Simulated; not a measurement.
# Quadrupolar parameters in Li2H2SO5

The cell is a Materials Project structure (computed, not necessarily an observed phase).

Space group P2_1 (No. 4); a = 5.5559, b = 4.9040, c = 8.2696 Å, β = 107.11°.

| site | Wyckoff | site symmetry | x | y | z |
| --- | --- | --- | --- | --- | --- |
| Li1 | 2a | 1 | 0.4397 | 0.0106 | 0.6051 |
| Li2 | 2a | 1 | 0.3033 | 0.5010 | 0.9932 |
| H5 | 2a | 1 | 0.0049 | 0.3665 | 0.4404 |
| H6 | 2a | 1 | 0.9697 | 0.6145 | 0.3095 |
| S | 2a | 1 | 0.7067 | 0.4974 | 0.7915 |
| O11 | 2a | 1 | 0.5648 | 0.3874 | 0.6216 |
| O13 | 2a | 1 | 0.0871 | 0.0370 | 0.5982 |
| O14 | 2a | 1 | 0.3990 | 0.8761 | 0.0780 |
| O15 | 2a | 1 | 0.6731 | 0.7997 | 0.7903 |
| O19 | 2a | 1 | 0.9764 | 0.4247 | 0.8286 |

One atom of each set is listed.

Level of theory: DFT, PBE, plane waves and PAW, scalar-relativistic, 420 eV cutoff, Γ-centred 4×4×3 k-points, Fermi–Dirac smearing 0.02 eV.

V_zz is the principal component of the electric field gradient with the largest magnitude, η = (V_xx − V_yy)/V_zz and C_Q = eQV_zz/h.

Li-7: I = 3/2, Q = -40.10 mb; ²H: I = 1, Q = 2.858 mb; ³³S: I = 3/2, Q = -69.40 mb; O-17: I = 5/2, Q = -25.58 mb. Q values from Pyykkö, Mol. Phys. 116, 1328 (2018).

| site | atoms | first shell | V_zz (10²¹ V/m²) | η | C_Q (MHz) |
| --- | --- | --- | --- | --- | --- |
| Li1 | 2 | 4 O at 1.95–1.98 Å; also 2 O at 3.08–3.13 Å | -0.050 | 0.92 | 0.049 |
| Li2 | 2 | 4 O at 1.96–2.01 Å; also 2 O at 3.15–3.20 Å | -0.067 | 0.21 | 0.065 |
| H5 | 2 | 1 O at 0.98 Å; also 1 O at 2.04 Å | 3.65 | 0.11 | 0.252 |
| H6 | 2 | 1 O at 0.98 Å; also 1 O at 1.98 Å | 3.58 | 0.11 | 0.248 |
| S | 2 | 4 O at 1.48–1.50 Å | -0.66 | 0.18 | 1.11 |
| O11 | 2 | 1 S at 1.49 Å, 2 Li at 1.96 Å; also 1 Li at 3.13 Å | 13.76 | 0.12 | -8.51 |
| O13 | 2 | 2 H at 0.98 Å, 1 Li at 1.95 Å; also 1 H at 2.04 Å | -13.86 | 0.85 | 8.57 |
| O14 | 2 | 1 S at 1.50 Å, 2 Li at 1.98–2.01 Å; also 2 Li at 3.08–3.15 Å | 13.68 | 0.09 | -8.46 |
| O15 | 2 | 1 S at 1.49 Å, 2 Li at 1.98–2.01 Å | 13.68 | 0.09 | -8.46 |
| O19 | 2 | 1 S at 1.48 Å, 1 Li at 1.96 Å; also 1 H at 1.98 Å, 1 Li at 3.20 Å | 13.55 | 0.11 | -8.38 |

At O11, O14 and O15 V_zz points along its shortest bond, to S (within 2°) in each case. At H5 and H6 V_zz points along its bond to O (within 1°) in each case. At O19 V_zz points along the shorter of its two bonds, to S (within 1°).

The largest force is 0.3 eV/Å, so the atoms aren't at the calculated equilibrium and relaxing them would move these values. With these PAW files V_zz is typically within 2 to 3 % of all-electron values, but misses above 10 % occur on Li. The lattice is static: at room temperature water may turn and average the couplings of its hydrogen.

Timing: the run behind this (20 atoms in its input) took 35 s (wall time) on one thread of Arm Neoverse V2. Launch command: `dft run input.yaml --threads 1 --pin off --max-ram 2560MiB --backend cpu --events-out ev --progress --plain --runs-dir out`. The host was shared, and the program was a development build.
